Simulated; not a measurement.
# SrO in the rocksalt structure

**What was measured.** A measured cell of cubic SrO (space group Fm-3m) at 298 K, from the Crystallography Open Database (2009, doi:10.1039/b820173k), has a = 5.161 Å and 17.19 Å³/atom.

Method: PBE, scalar-relativistic; no spin polarisation; PAW, 420 eV, Γ-centred 12×12×12 mesh, 0.05 eV Gaussian smearing; PAW files: the program's generated set soft_2.

```
Sr O
1.0
     0.00000    2.59751    2.59751
     2.59751    0.00000    2.59751
     2.59751    2.59751    0.00000
Sr O
1 1
Direct
  0.50000 0.50000 0.50000
  0.00000 0.00000 0.00000
```

The start was a prototype's sites filled with these elements; the Crystallography Open Database holds the compound in this structure.

The geometry was relaxed with PBE and stays fixed; the gap of the first row includes a band path, the others are on their meshes. A negative pressure means that the level wants a smaller cell.

```
level    k-mesh  gap (eV)  P (GPa)  rough cost (core-min)
  PBE  12×12×12      3.33      0.0                      –
```

(1) Give the gap and the pressure for HSE06 (6×6×6).

(2) Give the gap and the pressure for r²SCAN (12×12×12, 500 eV).

(3) What do the gap and the pressure become under PBE with spin–orbit coupling (12×12×12)?

(4) What do the gap and the pressure become under PBEsol (12×12×12)?

(5) What do the gap and the pressure become under LDA (12×12×12)?

Answers:

(1) Gap 4.80 eV, pressure -2.1 GPa; cost of the order of 18 core-seconds.

(2) Gap 3.81 eV, pressure -1.8 GPa; cost about 6 core-seconds.

(3) Gap 3.31 eV, pressure 0.0 GPa; cost of the order of 18 core-seconds.

(4) Gap 3.22 eV, pressure -3.6 GPa; cost of the order of 2.6 core-seconds.

(5) Gap 3.18 eV, pressure -6.7 GPa; cost of the order of 2.5 core-seconds.

**Why the levels differ.**

To first order a pressure P at this geometry moves the equilibrium volume by ΔV/V ≈ P/B0, with B0 = 85 GPa from PBE's equation of state: r²SCAN −1.82/84.5 = −2.2 %, about 17.1 Å³/atom; PBEsol −3.60/84.5 = −4.3 %, about 16.8 Å³/atom; LDA −6.71/84.5 = −7.9 %, about 16.1 Å³/atom; HSE06 −2.10/84.5 = −2.5 %, about 17.1 Å³/atom (from 17.53). These are estimates, not relaxations, and those over 6 % overshoot where the cell shrinks, since it stiffens.

The database's cell has 17.19 Å³/atom; among these estimates r²SCAN comes closest, with HSE06 about as close.

The pressures rise from LDA over PBEsol to PBE. The gradient terms favour an uneven density and so weaken the binding; PBEsol's are smaller than PBE's, and LDA has none.

Spin–orbit coupling leaves the gap on the mesh nearly as it is, so the states at the edges carry little orbital momentum on heavy atoms, or both edges shift alike.

HSE06 widens the gap from 3.33 to 4.80 eV (meshes differ): its quarter of short-range exact exchange removes part of the self-interaction that holds occupied states too high in PBE.

**Against experiment.** PBE gives 5.195 Å and 17.53 Å³/atom, +2.0 % in volume (+0.7 % in length) from the database's cell. PBE usually overestimates volumes by a few per cent. The static lattice also lacks zero-point motion and thermal expansion, roughly 0.8 to 2.1 % in volume at 298 K by Grüneisen's rule, γ·3k_BT/(B0·V0) with γ of 1 to 2.5, so its own overestimate is larger than the figure.

Kohn–Sham gaps of semilocal functionals lie under measured ones, often by a third or more.

The hybrid's mesh is coarser. The hybrid's pressure is less tightly converged. Pressures are a third of the stress tensor's trace; costs are rough, on shared cores (Arm Neoverse V1).

SrO is a strongly ionic, closed-shell oxide, and its wide gap separates filled O 2p states from empty Sr states of mainly 4d and 5s character. Because all levels share one geometry, the spread in gaps is electronic and doesn't come from differences in volume. The small effect of spin–orbit coupling fits a valence edge on light oxygen.

Gap and pressure test different things. r²SCAN and HSE06 give similar pressures, -1.8 and -2.1 GPa, yet their gaps are 3.81 and 4.80 eV. The lattice size reflects the balance between Madelung attraction and closed-shell repulsion, whereas the gap depends on the energy needed to move an electron from oxygen towards strontium. Agreement on volume therefore doesn't validate a gap.

The volume ranking is also less firm than it looks: adding thermal and zero-point expansion to the static estimates would move PBEsol towards the measured cell and r²SCAN probably past it, so the comparison doesn't establish which of the two describes the lattice better.
